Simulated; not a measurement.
**Bi₂Te₂S, a database entry at a rescaled volume**

```
CELL_PARAMETERS angstrom
0.91155 -4.25742 0.00000
0.91155 -2.03113 -3.74168
9.48647 4.25742 0.00000
ATOMIC_POSITIONS crystal
S 0.00000 0.00000 0.00000
Bi 0.78400 0.60800 0.17600
Bi 0.21600 0.39200 0.82400
Te 0.57600 0.21200 0.36400
Te 0.42400 0.78800 0.63600
```

Level: PBE, no spin polarisation; 420 eV; 7×7×7 Γ-centred mesh; fermi-dirac occupations (width 0.1 eV); the program, fixed geometry.

**Forces.** The largest is on Te4 (and as large on other atoms): 0.81 eV/Å, components (-0.79, -0.17, -0.10). It makes 53° with the line to a nearest neighbour, Bi2 at 3.15 Å.
**Charges.** Bader charges in e: Bi +0.86, Te -0.39, S -0.94. In the mean Bi gives up most and S takes most.
**Stress.** The pressure is -2.5 GPa (compression positive), so with the atoms held at these fractions the cell would first shrink; the forces are large, so a full relaxation may end otherwise.
**Formation energy.** -0.26 eV an atom against the elements' usual phases (free molecules for gases, crystals otherwise, with no correction for O₂ or N₂), so it is bound against them; other compounds may still compete. Relaxing would lower it.
**Electronic structure.** The gap is 0.26 eV, direct at the points sampled.

Origin: a database entry at a rescaled volume. Caveats: no spin-orbit coupling, which can shift this gap by tenths of an eV; the gap is not wide against the smearing.

Run time, from a saved density: 80 s on 1 thread of Arm Neoverse V1 (shared host), peak memory 0.75 GiB. The time holds forces, stress, Bader, DOS, bands, ELF.
